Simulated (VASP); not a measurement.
A run of VASP 6.6.1 is set up as follows.

The input INCAR:

```
PREC     = Accurate       # precision mode
ENCUT    = 900            # plane-wave cutoff, eV
EDIFF    = 1E-6           # SCF threshold, eV
ISMEAR   = -1             # smearing method
SIGMA    = 0.02           # smearing width, eV
LREAL    = False          # projectors in reciprocal space
LASPH    = False          # aspherical terms in the spheres
NELM     = 60             # most SCF steps
ALGO     = Fast           # electronic algorithm
ISIF     = 2              # what is computed and relaxed
LWAVE    = False          # write WAVECAR
LCHARG   = False          # write CHGCAR
GGA      = PE             # functional
IVDW     = 13             # dispersion correction
ISYM     = 1
```

Contents of KPOINTS:

```
Automatic mesh
0
Gamma
  8 8 8
```

Contents of POSCAR:

```
AlP
1.0
    0.0000000000      2.7255000000      2.7255000000
    2.7255000000      0.0000000000      2.7255000000
    2.7255000000      2.7255000000      0.0000000000
P Al
1 1
Direct
    0.7500000000      0.7500000000      0.7500000000
    0.0000000000      0.0000000000      0.0000000000
```

Potentials or basis: VASP PAW PBE potentials, release 64 (P_h, Al).

Launch:

```sh
$ cat potpaw_PBE.64/P_h/POTCAR potpaw_PBE.64/Al/POTCAR > POTCAR
$ mpirun -np 1 vasp_std > vasp.out
```

Problem. What does it give for the band gap on the k mesh?

Solution. 1.57 eV, indirect (least direct gap 3.35 eV).

Problem. Estimate the pressure.

Solution. 0.0 GPa.

A k mesh can miss the band edges.

The PBE+D4 single point behind this (2 atoms in its input) needed 17 s of wall time on one MPI rank of Intel Xeon 6975P-C (Granite Rapids). The host was shared, so the time is rough.
